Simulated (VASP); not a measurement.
The numbers below are computed, except where a source is named.
# Does it matter? KPAR in transport in the constant relaxation-time approximation

In 14 series on 14 materials only this choice changed; each option is compared with the first row's run of the same material. Wanted: conductivity at 300 K within 3 %; Seebeck coefficient at 300 K within 1.5 uV/K.

| KPAR | Runs | Within half of the tolerance | Further off | No result | Median time against the first row |
|---|---|---|---|---|---|
| 4 | 14 | 14 | 0 | 0 | 1 |
| 1 | 14 | 14 | 0 | 0 | 1.11 |
| 2 | 5 | 5 | 0 | 0 | 1.10 |

Times are compared on one kind of processor with the same number of cores, for runs of at least five seconds.

Among the options that agree in at least nine runs of ten, no other saves much time. All of them give the same answer within the tolerance, so only the time decides.

Materials: Ag, Al₂Pt, CoO, Cr, Cs, Fe, FeO, HfN, MnO, NiO, NiSi₂, Pd, Rh, Sn.

Cost: 14 timed runs behind this needed 7.1 to 97 min of wall time each (median 32 min), on 4 MPI ranks of various AMD EPYC and Intel Xeon processors. Launch command: `mpirun -np 4 vasp_std > vasp.out`. The hosts were shared with other jobs.
